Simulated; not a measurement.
SrFe2As2:

```
Sr As Fe
1.0
    -1.96215    1.96215    6.18220
     1.96215   -1.96215    6.18220
     1.96215    1.96215   -6.18220
Sr As Fe
1 2 2
Direct
  0.00000 0.00000 0.00000
  0.64000 0.64000 0.00000
  0.36000 0.36000 0.00000
  0.75000 0.25000 0.50000
  0.25000 0.75000 0.50000
```

Base run:

```yaml
Program: an electronic-structure code
Functional: LDA
Potentials_or_basis: all-electron LAPW, scalar-relativistic
Cutoff: 308 eV (chosen from the basis error)
Basis_error_allowed: 0.002 eV/atom
k_mesh: 10 × 10 × 10
Occupations: fermi-dirac, width 0.05 eV
Spin: collinear spin, ferromagnetic start
Starting_moments: "[0.0, 0.0, 0.0, 3.0, 3.0] μB"
```

Its results: pressure -10.2 GPa; net moment 0.00 μB per cell; site moments Sr -0.00; As -0.00; Fe +1.39, -1.39 μB; largest force 1.409 eV/Å.

Question: The run is repeated on the same cell with these changes: functional from LDA to PBEsol. What comes out?

Answer: Pressure -5.8 GPa; net moment 0.00 μB per cell; site moments Sr -0.00; As -0.00; Fe +1.73, -1.73 μB; largest force 0.926 eV/Å.

PBEsol binds less tightly than LDA, so the same cell stands under more pressure.

Caveats: the starting moments weren't kept; forces of over 1 eV/Å show positions far from the minimum, so gaps and moduli don't describe the material at rest (some runs).

Wall times with 5 atoms in the input: LDA band structure, 15 min; PBEsol band structure, 18 min. They ran on 4 threads of Arm Neoverse V1. Launch command: `dft run input.yaml --threads 4 --pin off --max-ram 14336MiB --backend cpu --events-out ev --progress --plain --runs-dir out`. This isn't a like-for-like benchmark. The hosts were shared, and the program was a development build.
